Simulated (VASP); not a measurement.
# SnO: relaxation of the cell, by dispersion

SnO, P4/nmm (no. 129), 4 atoms in the cell.

| Dispersion | Volume (A^3) | Pressure left (GPa) | Ionic steps | SCF steps in all |
|---|---|---|---|---|
| none | 75.546 | 0.01 | 11 | 111 |
| TS | 71.030 | -0.05 | 16 | 141 |
| TS by libMBD | 71.037 | -0.04 | 16 | 141 |
| TS by libMBD, surface set | 71.037 | -0.04 | 16 | 141 |

## Input of the first row

INCAR:
```
SYSTEM = SnO
  PREC = Accurate
  ENCUT = 600
  EDIFF = 1E-7
  ISMEAR = 0
  SIGMA = 0.02
  LREAL = .FALSE.
  LASPH = .TRUE.
  ALGO = Normal
  NELM = 100
  ISIF = 3
  LWAVE = .FALSE.
  LCHARG = .FALSE.
  IBRION = 2
  NSW = 50
  EDIFFG = -0.01
```

KPOINTS:
```
k-points
0
Gamma
  5 5 4
```

POSCAR:
```
SnO
1.0
    3.8136952200      0.0000000000      0.0000000000
    0.0000000000      3.8136952200      0.0000000000
    0.0000000000      0.0000000000      4.8869133000
Sn O
2 2
Direct
    0.5000000000      0.0000000000      0.7646261400
    0.0000000000      0.5000000000      0.2353738600
    0.0000000000      0.0000000000      0.0000000000
    0.5000000000      0.5000000000      0.0000000000
```

Commands:
```
cat potpaw_PBE.64/Sn_d/POTCAR potpaw_PBE.64/O/POTCAR > POTCAR
mpirun -np 1 vasp_std > vasp.out
```

Changes of the last row against the first:
```
+ IVDW = 14
+ LIBMBD_METHOD = ts
+ LIBMBD_VDW_PARAMS_KIND = tssurf
```

VASP 6.6.1 took 136 s on 1 core (Intel Xeon 6975P-C (Granite Rapids)), a shared host.
